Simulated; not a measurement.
The system is TaRu.

```
CELL_PARAMETERS angstrom
1.65412 -2.34161 0.00000
1.65412 2.34161 0.00000
0.00000 0.00000 4.16242
ATOMIC_POSITIONS crystal
Ta 0.50000 0.50000 0.50000
Ru 0.00000 0.00000 0.00000
```

The cell comes from a database or a generator and needn't be the stable form of this composition.

Base run:

```yaml
Program: an electronic-structure code
Functional: PBEsol
Potentials_or_basis: all-electron LAPW, scalar-relativistic
Cutoff: 296 eV
Density_cutoff: 1184 eV
Basis_error_allowed: 0.001 eV/atom
k_mesh: 10 × 10 × 7
Occupations: fermi-dirac, width 0.05 eV
Spin: no spin polarisation
```

Its results: pressure -8.7 GPa.

Question: After a change of settings the same cell gave: pressure -13.9 GPa. Which change was it?
A. potentials or basis from all-electron LAPW, scalar-relativistic to all-electron PAW datasets made for the crystal
B. potentials or basis from all-electron LAPW, scalar-relativistic to all-electron LAPW, inner shells corrected to Dirac's equation
C. functional from PBEsol to LDA
D. potentials or basis from all-electron LAPW, scalar-relativistic to all-electron LAPW, non-relativistic

Answer: C.

LDA binds more tightly than PBEsol, so the same cell stands under less pressure.

Not every run made on this cell is shown here.

Wall times with 2 atoms in the input: PBEsol single point (2 runs), 56 to 72 s each on one thread of Arm Neoverse V2; PBEsol band structure (3 runs), 56 to 90 s each on one thread of Arm Neoverse V1; LDA band structure, 84 s on one thread of Intel Xeon Platinum 8259CL (Skylake/Cascade Lake). Each time covers all that its run computed. The hosts were shared, so the times are rough. The program was a development build.
